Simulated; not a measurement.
Run on TlCrS2 (R3m) — U = 2 eV on Cr d

Computed with an electronic-structure code, DFT, PBE+U, all-electron LAPW, scalar-relativistic.

Command: `dft run input.yaml --threads 2 --pin off --max-ram 6144MiB --backend cpu --events-out ev --progress --plain --runs-dir out`

```yaml
crystal:
  lattice:
    - [1.769, 1.0213326262, 7.3066666667]
    - [-1.769, 1.0213326262, 7.3066666667]
    - [0.0, -2.0426652524, 7.3066666667]
  atoms:
    - { symbol: Cr, position: [0.0, 0.0, 0.0], spin: 3.0 }
    - { symbol: Tl, position: [0.1667, 0.1667, 0.1667] }
    - { symbol: S, position: [0.39, 0.39, 0.39] }
    - { symbol: S, position: [0.61, 0.61, 0.61] }
magnetization:
  spin_polarized: true
kpoints:
  mp_grid: { grid: [11, 11, 11] }
scf:
  occupations: { method: fermi_dirac, width: 0.05 }
hamiltonian:
  xc: pbe
  pseudopotentials: { kind: all_electron, lapw: { basis_error: 0.001 } }
  hubbard: { sites: [{ species: Cr, l: d, u_eff: 2 }] }
output:
  forces: true
  stress: true
  eigenvalues: true
  hubbard: { sites: [{ species: Cr, l: d }] }
  populations: true
```

Log:

```
Cr: projections on atomic orbitals take those of the free atom 1s2 2s2 2p6 3s2 3p6 3d5 4s1, of charge +0.00 (hamiltonian.pseudopotentials.projection_atoms)
Tl: projections on atomic orbitals take those of the free atom 1s2 2s2 2p6 3s2 3p6 3d10 4s2 4p6 4d10 4f14 5s2 5p6 5d10 6s2 6p1, of charge +0.00 (hamiltonian.pseudopotentials.projection_atoms)
S: projections on atomic orbitals take those of the free atom 1s2 2s2 2p6 3s2 3p4, of charge +0.00 (hamiltonian.pseudopotentials.projection_atoms)
LAPW: plane waves up to 8.277 Å⁻¹, error target 1.0e-3 eV per atom; small_component_spin mean_spin; S in spheres of 1.069 Å, 14 of its electrons in bands, Dirac shells []; Cr in spheres of 1.322 Å, 14 of its electrons in bands, Dirac shells []; Tl in spheres of 1.415 Å, 45 of its electrons in bands, Dirac shells [] (how accurate: hamiltonian.pseudopotentials.lapw.basis_error, Limitations)
Engine: dft
Pseudopotentials: kind: all_electron
Pseudopotential: Cr, LAPW, valence charge 14, lapw/all_electron/scalar/gaussian/Cr, Koelling and Harmon's equation, gaussian nucleus
Pseudopotential: Tl, LAPW, valence charge 45, lapw/all_electron/scalar/gaussian/Tl, Koelling and Harmon's equation, gaussian nucleus
Pseudopotential: S, LAPW, valence charge 14, lapw/all_electron/scalar/gaussian/S, Koelling and Harmon's equation, gaussian nucleus
Functional definition: PBE
  parameter kappa = 0.804
  parameter beta = 0.06672455060314922
  exchange = pbe_x(kappa = kappa, mu = beta*pi^2/3)
  correlation = pbe_c(beta = beta)
Crystal: 4 atoms, lattice volume = 79.207 Å³
Basis set: ecut = 261.0410484905562 eV, 739 PW (Γ), FFT grids on a1−a3, a2−a3, a3, exchange–correlation at level 2
Bands: 54, of which v1, the nominal top of the filled ones, is band 44 counted from 1 (43 counted from 0)
Symmetry: 6 space group operations
Space group: R3m (ITA 160), of the structure as read, at distance tolerance 4.3e-5 Å
Magnetic group: BNS 160.65 (UNI 1295), of the structure as read, at distance tolerance 4.3e-5 Å
k-points: 146 of 1331 (time reversal used)
Non-local potential: Cr, projectors of the file, none
Non-local potential: Tl, projectors of the file, none
Non-local potential: S, projectors of the file, none
Initial density: superposition of atomic densities (chi_scale 0.1, normalization cell, long waves kept whole (reshape's long-wave potential 1.32 eV rms))
Starting moments: Σ|m| = 3 μB on 1 of 4 sites
Initial wavefunctions: plane waves of lowest kinetic energy (no species holds an atomic orbital)
Functional: x = pbe(κ = 0.804, μ = 0.2195149727645171), c = pbe(β = 0.06672455060314922)
iter 1 solved again at ethr=5.40e-3 eV; its pass at ethr=1.00e-1 eV (dr2=4.70e0 eV) is discarded
SCF iter   1: F=—  HF=-601100.324806 eV  |F-HF|=—  |Δ(HF+E_count)|=         —  Δρ=3.32e-2 (↑2.75e-2 ↓3.32e-2)  dr2=4.70e0  dr2_m=1.62e-2  M=2.921 μB ∫|m|=3.156 μB  β_m=1.00  ethr=5.40e-3  ⟨swp⟩=2.0  Hψ=97123  notcnv=0
preconditioner: auto → Kerker (q_TF=auto, 2.771 Å⁻¹)  [metal: Δε(μ)=0.001 eV  Ē_g=12.306 eV  σ=0.050 eV  W_gap=0.01  n_scr=30 (ndim 8)  ℏωp=23.2 eV  f_vac=0.028  D(μ)=1.29/eV (n_scr^D=2)]
[...]
the basis was enlarged: its passes take 2.0 MiB over the memory plan, 2 of 2 planned eigensolver slots
[...]
  E_atoms      = -601077.409971  (free atoms, spherical and without spin; not in F)
  Σ components = -601098.431074   (vs F -601098.431074, Δ=0.00e0)
  Basis errors (estimates in eV, not in F): energy 4.9e-4 per atom: plane waves 4.5e-4 (2.5e-4 summed), levels above the bands 5.1e-81, relativity 3.8e-8, radial functions 4.3e-5, core shells 1.2e-8; eigenvalues (radial functions only) 4.1e-6; not estimated: angular momenta, meshes, grids; target (lapw.basis_error) 1.0e-3; muffin-tin radii S 1.069 Å, Cr 1.322 Å, Tl 1.415 Å
--- Forces (eV/Å), atoms counted from 1 ---
  atom   1  Cr     0.00000000    -0.00000000    -0.08940944
  atom   2  Tl     0.00000000     0.00000000     0.00599660
  atom   3  S      0.00000000    -0.00000000     0.56705590
  atom   4  S      0.00000000    -0.00000000    -0.48364677
  max |Σ_I F_I| component: 3.71e-6 eV/Å
--- Stress (GPa, compression-positive) ---
        6.128467       0.000000       0.000000
        0.000000       6.128467       0.000000
        0.000000       0.000000       5.044565
  P = ⅓ Tr σ = 5.7672 GPa (57.672 kbar)
--- Band table (eV; the first three rows and the last of 292) ---
  k-point 0 ↑: bands = ["-358.1452", "-358.1452", "-358.1362", "-358.1362", "-358.1361", "-193.0346", "-193.0006", "-137.8093", "-137.7968", "-137.7968", "-137.7741", "-137.7636", "-137.7636", "-114.4277", "-97.7365", "-97.7365", "-97.7270", "-97.7270", "-97.7238", "-97.7238", "-97.7232", "-60.6727", "-59.6943", "-59.6943", "-59.6198", "-32.0247", "-32.0042", "-32.0042", "-1.9416", "-0.2481", "0.6 …
  k-point 1 ↑: bands = ["-358.1452", "-358.1452", "-358.1362", "-358.1362", "-358.1361", "-193.0346", "-193.0006", "-137.8093", "-137.7968", "-137.7968", "-137.7741", "-137.7636", "-137.7636", "-114.4277", "-97.7365", "-97.7365", "-97.7270", "-97.7270", "-97.7238", "-97.7238", "-97.7232", "-60.6725", "-59.6946", "-59.6944", "-59.6198", "-32.0245", "-32.0062", "-32.0047", "-1.8511", "-0.2398", "0.5 …
  k-point 2 ↑: bands = ["-358.1452", "-358.1452", "-358.1362", "-358.1362", "-358.1361", "-193.0346", "-193.0006", "-137.8093", "-137.7968", "-137.7968", "-137.7741", "-137.7636", "-137.7636", "-114.4276", "-97.7365", "-97.7365", "-97.7270", "-97.7270", "-97.7238", "-97.7238", "-97.7232", "-60.6720", "-59.6954", "-59.6946", "-59.6197", "-32.0237", "-32.0116", "-32.0060", "-1.5922", "-0.2190", "0.5 …
  k-point 145 ↓: bands = ["-358.1455", "-358.1455", "-358.1363", "-358.1363", "-358.1360", "-193.0566", "-193.0211", "-137.8376", "-137.8292", "-137.8292", "-137.7978", "-137.7951", "-137.7951", "-114.4280", "-97.7368", "-97.7368", "-97.7272", "-97.7272", "-97.7238", "-97.7238", "-97.7231", "-59.6952", "-59.6949", "-59.6211", "-57.6007", "-28.9883", "-28.9866", "-28.9848", "-1.7262", "-0.5341", "0 …
Occupation matrices written to <dir>
--- Löwdin populations: 4 sites ---
  site symbol       q [e]    m [muB]
     0     Cr     23.2602     3.1964
     1     Tl     80.8303     0.0145
     2      S     16.3704    -0.1294
     3      S     16.3789    -0.1187
  spilling = 0.001170 (of n_electrons = 137.000000)
--- Occupation matrices: 1 shell (run DFT+U table (ortho-atomic); ε = 5.29e-3) ---
  Cr0 d_3D: site group C3v (3m)
  Cr0 d_3D up     Tr n = 3.9499  λ = 0.502 0.502 0.981 0.981 0.983  [2× xz 0.33 (Eg 1.00) E(1.00) | 3× z2 0.33 (T2g 1.00) E(0.67)]
  Cr0 d_3D dn     Tr n = 0.8081  λ = 0.071 0.078 0.078 0.291 0.291  [z2 1.00 (T2g 1.00) A1(1.00) | 2× x2-y2 0.31 (T2g 1.00) E(1.00) | 2× xz 0.31 (Eg 1.00) E(1.00)]
  Tr n, λ and their labels are of the run-group-symmetrised matrices; stabiliser: 6 of 12 elements of G0×{1,Θ} (closed), max defect 1.2e-15 at τ = 1.1e-3
```

occupations.tsv:

```
# site	symbol	l	channel	k	occupation	cluster	real_ylm_label	real_ylm_weight	cubic_label	cubic_weight	pseudocubic_irrep	site_irrep	w_site_irrep	cell_site_irrep	w_cell_site_irrep
# projection_atom_Cr: 1s2 2s2 2p6 3s2 3p6 3d5 4s1
# projection_atom_Tl: 1s2 2s2 2p6 3s2 3p6 3d10 4s2 4p6 4d10 4f14 5s2 5p6 5d10 6s2 6p1
# projection_atom_S: 1s2 2s2 2p6 3s2 3p4
# site_irrep/w_site_irrep = the cluster's dominant irrep under the shell's site group (Mulliken, in the setting of the per-shell frame z, x; double-valued rows on a spinor block under rep=spin_orbital) and its weight, the cluster's purity; - without a site group
# cell_site_irrep/w_cell_site_irrep = the same under the site's group on the run's cell, the crystal's operations that keep its lattice, with its own per-shell comment where it differs; - as there, and where that group is no smaller or either group is refused
# basis = run DFT+U table (ortho-atomic)
# labels = run-group-symmetrised matrices
# epsilon = 0.0052942 provisional = false under_converged = false
# stabiliser = 6/12 closed max_defect = 1.2189e-15 tolerance = 0.0011231
# site 0 Cr l=2_3D: orbit=0, site group C3v (3m), |G|=6, z=[0.000000, 0.000000, 1.000000], x=[0.866025, 0.500000, 0.000000], rep=spin
0	Cr	2_3D	up	0	0.502471	0	xz	0.3307	xz	0.3307	Eg	E	1.0000	-	-
0	Cr	2_3D	up	1	0.502471	0	xz	0.3307	xz	0.3307	Eg	E	1.0000	-	-
0	Cr	2_3D	up	2	0.981235	1	z2	0.3333	z2	0.3333	T2g	E	0.6667	-	-
0	Cr	2_3D	up	3	0.981235	1	z2	0.3333	z2	0.3333	T2g	E	0.6667	-	-
0	Cr	2_3D	up	4	0.982504	1	z2	0.3333	z2	0.3333	T2g	E	0.6667	-	-
# Tr n = 3.949916
0	Cr	2_3D	dn	0	0.071393	0	z2	1.0000	z2	1.0000	T2g	A1	1.0000	-	-
0	Cr	2_3D	dn	1	0.077778	1	x2-y2	0.3146	x2-y2	0.3146	T2g	E	1.0000	-	-
0	Cr	2_3D	dn	2	0.077778	1	x2-y2	0.3146	x2-y2	0.3146	T2g	E	1.0000	-	-
0	Cr	2_3D	dn	3	0.290585	2	xz	0.3146	xz	0.3146	Eg	E	1.0000	-	-
0	Cr	2_3D	dn	4	0.290585	2	xz	0.3146	xz	0.3146	Eg	E	1.0000	-	-
# Tr n = 0.808120
```

populations.tsv:

```
# site	symbol	l	j	q_up	q_dn
# orbitals = lowdin
# n_electrons = 137.000000
# spilling = 0.001170
# projection_atom_Cr: 1s2 2s2 2p6 3s2 3p6 3d5 4s1
# projection_atom_Tl: 1s2 2s2 2p6 3s2 3p6 3d10 4s2 4p6 4d10 4f14 5s2 5p6 5d10 6s2 6p1
# projection_atom_S: 1s2 2s2 2p6 3s2 3p4
0	Cr	0_1S	-	0.999993	0.999993
0	Cr	0_2S	-	0.999595	0.999622
0	Cr	0_3S	-	0.987660	0.988511
0	Cr	0_4S	-	0.292874	0.237318
0	Cr	1_2P	-	2.999995	2.999996
0	Cr	1_3P	-	2.998229	2.998331
0	Cr	2_3D	-	3.949916	0.808120
1	Tl	0_1S	-	1.000000	1.000000
1	Tl	0_2S	-	0.999997	0.999997
1	Tl	0_3S	-	0.999962	0.999962
1	Tl	0_4S	-	0.999643	0.999642
1	Tl	0_5S	-	0.995858	0.995853
1	Tl	0_6S	-	0.862964	0.868924
1	Tl	1_2P	-	3.000000	3.000000
1	Tl	1_3P	-	3.000000	3.000000
1	Tl	1_4P	-	2.999975	2.999975
1	Tl	1_5P	-	2.997766	2.997758
1	Tl	1_6P	-	0.574404	0.553544
1	Tl	2_3D	-	5.000000	5.000000
1	Tl	2_4D	-	4.999999	4.999999
1	Tl	2_5D	-	4.991849	4.992257
1	Tl	3_4F	-	7.000000	7.000000
2	S	0_1S	-	0.999957	0.999954
2	S	0_2S	-	0.996995	0.996751
2	S	0_3S	-	0.868807	0.869058
2	S	1_2P	-	2.999676	2.999621
2	S	1_3P	-	2.255053	2.384490
3	S	0_1S	-	0.999957	0.999953
3	S	0_2S	-	0.996981	0.996741
3	S	0_3S	-	0.868458	0.868512
3	S	1_2P	-	2.999673	2.999619
3	S	1_3P	-	2.265035	2.383981
```

Site moments (μB): Cr1 3.04, Tl2 0.00, S3 -0.09, S4 -0.08. Cell moment 3.00 μB.

The magnetic group in the log treats spin as a scalar label, without spin–orbit coupling.

Spin–orbit coupling is left out although heavy atoms are present. These are results for the start and cell typed. The real compound can order otherwise, in a larger cell, or not at all, since semilocal functionals at zero temperature often overstate magnetism.

It took 8.6 min on 2 threads of Arm Neoverse V1, on a shared host, peak memory 1.8 GiB.
